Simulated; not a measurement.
Input and command of a calculation (plane waves; scalar-relativistic PAW potentials unless the input names others):

```yaml
crystal:
  lattice:
    - [3.0759982064, 0.0, 0.0]
    - [-1.5379991032, 2.6638925888, 0.0]
    - [0.0, 0.0, 5.048]
  atoms:
    - { symbol: Si, position: [0.3333333333, 0.6666666667, 0.0178288431] }
    - { symbol: Si, position: [0.6666666667, 0.3333333333, 0.4821711569] }
    - { symbol: C, position: [0.3333333333, 0.6666666667, 0.3809322137] }
    - { symbol: C, position: [0.6666666667, 0.3333333333, 0.8890677863] }
basis:
  ecutwfc: 420
kpoints:
  mp_grid: { grid: [12, 12, 6] }
hamiltonian:
  xc: lda
scf:
  occupations: { method: gaussian, width: 0.05 }
  NELM: 0.3
  max_iter: 50
output:
  forces: true
  eigenvalues: true
  stress: true
```

```bash
dft run input.yaml --threads 2 --pin off --max-ram 5120MiB --backend cpu --events-out ev --progress --plain --runs-dir out
```

Task: Will this input run?

Result: The program refuses it, because of a keyword of another program (scf.NELM: not typed → 0.3). Without that key it is accepted.

Abridged log:
```
Error: YAML parse error: error: line 19 column 3: unknown field `NELM`, expected one of max_iter, algorithm, n_extra_bands, self_checks, convergence, lower_state_search, omitted_lower_state_checks, lower_solution_reach, mixing, occupations, eigensolver, initial_density, exx
  --> <input>:19:3
   |
17 | scf:
18 |   occupations: { method: gaussian, width: 0.05 }
19 |   NELM: 0.3
   |   ^ unknown field `NELM`, expected one of max_iter, algorithm, n_extra_bands, self_checks, convergence, lower_state_search, omitted_lower_state_checks, lower_solution_reach, mixing, occupations, eigensolver, initial_density, exx
20 |   max_iter: 50
21 | output:
   |
```